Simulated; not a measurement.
# Ta2GaC: a trial structure relaxed, part 3 of 3

Aim: relax Ta2GaC from this start, structure listed in a database for this formula (P6_3/mmc, No. 194), and see where it ends.

DFT PBE, scalar-relativistic, plane waves, PAW. The steps go on from the part before.

**5. Changed: n_extra_bands 32**

input.yaml reads:

```yaml
crystal:
  lattice:
    - [3.1050022716, 0.0, 0.0]
    - [-1.5525011358, 2.689010846, 0.0]
    - [0.0, 0.0, 13.7256612139]
  atoms:
    - { symbol: Ta, position: [0.3333333333, 0.6666666667, 0.5912450177] }
    - { symbol: Ta, position: [0.6666666667, 0.3333333333, 0.4087549823] }
    - { symbol: Ta, position: [0.6666666667, 0.3333333333, 0.0912450177] }
    - { symbol: Ta, position: [0.3333333333, 0.6666666667, 0.9087549823] }
    - { symbol: Ga, position: [0.3333333333, 0.6666666667, 0.25] }
    - { symbol: Ga, position: [0.6666666667, 0.3333333333, 0.75] }
    - { symbol: C, position: [0.0, 0.0, 0.0] }
    - { symbol: C, position: [0.0, 0.0, 0.5] }
basis:
  ecutwfc: 420
kpoints:
  mp_grid: { grid: [12, 12, 4] }
hamiltonian:
  xc: pbe
scf:
  occupations: { method: gaussian, width: 0.1 }
  n_extra_bands: 32
output:
  forces: true
  eigenvalues: true
  stress: true
relax:
  adjacent_minimum: "off"
  f_tol: 0.01
  max_steps: 80
  cell: { stress_tol: 0.05 }
```

Run with:

```console
> dft run input.yaml --threads 1 --pin off --max-ram 2560MiB --backend cpu --events-out ev --progress --plain --runs-dir out
```

The program printed (excerpt; [...] marks lines left out):

```text
Warning: RAYON_NUM_THREADS=1 ignored (pool sized by the plan → 1); use --threads N
scf.n_extra_bands = 32 over 43 filled bands (N_el = 86.0): the run solves 75 bands
[...]
Pseudopotentials: kind: paw
Pseudopotential: Ta, paw, valence charge 13, recommended cutoff 420 eV (normal), Ta.paw
Pseudopotential: Ga, paw, valence charge 13, recommended cutoff 420 eV (normal), Ga.paw
Pseudopotential: C, paw, valence charge 4, recommended cutoff 420 eV (normal), C.paw
[...]
    - { symbol: Ta, position: [0.6666666666666666, 0.3333333333333333, 0.09016960094462355] }
    - { symbol: Ta, position: [0.3333333333333333, 0.6666666666666666, 0.9098303990553764] }
    - { symbol: Ga, position: [0.3333333333333333, 0.6666666666666666, 0.25] }
    - { symbol: Ga, position: [0.6666666666666666, 0.3333333333333333, 0.7500000000000001] }
    - { symbol: C, position: [-1.988061105767094e-34, -2.8117326769864867e-35, -2.4684652609566596e-22] }
    - { symbol: C, position: [6.909358192822936e-35, -2.923642435274507e-35, 0.5] }
```

Wall time 2.5 min (1 thread of Arm Neoverse V2, shared host); peak memory 0.65 GiB.

```tsv
run	ending	energy change	pressure (GPa)	gap (eV)	force (eV/Å)	cycles	time
step 4	converged	0	0.0	0.00	0.00	-	1.8 min
variant	converged	0.0 meV/atom	0.0	0.00	0.00	-	2.5 min
```

With the changed band count the energy agrees within 0.5 meV/atom.

**6. Results**

This closing draws on all 3 parts. Changes of volume or cell count from the first structure of part 1.

Formation energies count from the elements, computed with the same settings in runs not shown here.

| quantity | value |
| --- | --- |
| cell | a = 3.124 Å, b = 3.124 Å, c = 13.633 Å, α = 90.00°, β = 90.00°, γ = 120.00° |
| space group | P6_3/mmc (No. 194) |
| volume | 14.41 Å³/atom |
| gap on the mesh | none (metal) |
| formation energy from the elements | -0.526 eV/atom |

The space group stayed P6_3/mmc, and from the first guess the volume went from 14.21 to 14.41 Å³/atom. With -0.53 eV/atom it lies under the elements, which doesn't yet make it stable against other compounds of them. The runs treat Ta without spin-orbit coupling.
